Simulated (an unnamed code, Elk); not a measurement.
**KCl at several volumes, all electrons**

```
K Cl
1.0
     0.00000    3.15610    3.15610
     3.15610    0.00000    3.15610
     3.15610    3.15610    0.00000
K Cl
1 1
Direct
  0.00000 0.00000 0.00000
  0.50000 0.50000 0.50000
```

Atoms are numbered in the order listed.

Structure: COD 9003114, as refined from experiment and not relaxed.

Method: DFT, PBE, all-electron APW+lo, Dirac cores, scalar-relativistic bands in Elk 11.2.3 with local patches.

Numerical set-up: a Γ-centred 7×7×7 k mesh, Fermi–Dirac smearing of 0.0272 eV, R·Kmax = 8 on the mean sphere radius, lmax = 10, no spin polarisation; local orbitals for empty d or f shells were added to the species files; the unnamed code's LAPW agrees with Elk's plain run of this crystal within 0.15 eV in the gap (where the two part, Elk's levels and gaps are left out).

Sphere radii are held at K 2.40, Cl 2.20 bohr in all runs.

| run | gap on the k mesh (eV) | sphere charge K1 (e) | sphere charge Cl2 (e) |
| --- | --- | --- | --- |
| V/V(cell) = 0.94 | ? | 17.605 | 15.704 |
| V/V(cell) = 0.96 | ? | 17.601 | 15.700 |
| V/V(cell) = 0.98 | 5.25 | 17.597 | 15.696 |
| V/V(cell) = 0.99 | 5.22 | 17.595 | 15.694 |
| V/V(cell) = 1 | 5.18 | 17.593 | 15.692 |
| V/V(cell) = 1.01 | 5.15 | 17.591 | 15.690 |
| V/V(cell) = 1.02 | 5.12 | 17.590 | 15.688 |
| V/V(cell) = 1.04 | 5.05 | 17.587 | 15.685 |
| V/V(cell) = 1.06 | ? | 17.584 | 15.682 |

(1) What belongs in the row "V/V(cell) = 0.94", column "gap on the k mesh (eV)"?

(2) What belongs in the row "V/V(cell) = 0.96", column "gap on the k mesh (eV)"?

(3) Give the missing entry: row "V/V(cell) = 1.06", column "gap on the k mesh (eV)".

Answers

(1) 5.40.

(2) 5.32.

(3) 4.99.

Wall-clock with 2 atoms in the input: unnamed code, 11 s, on one thread. The hosts were shared, and the unnamed code was a development build.
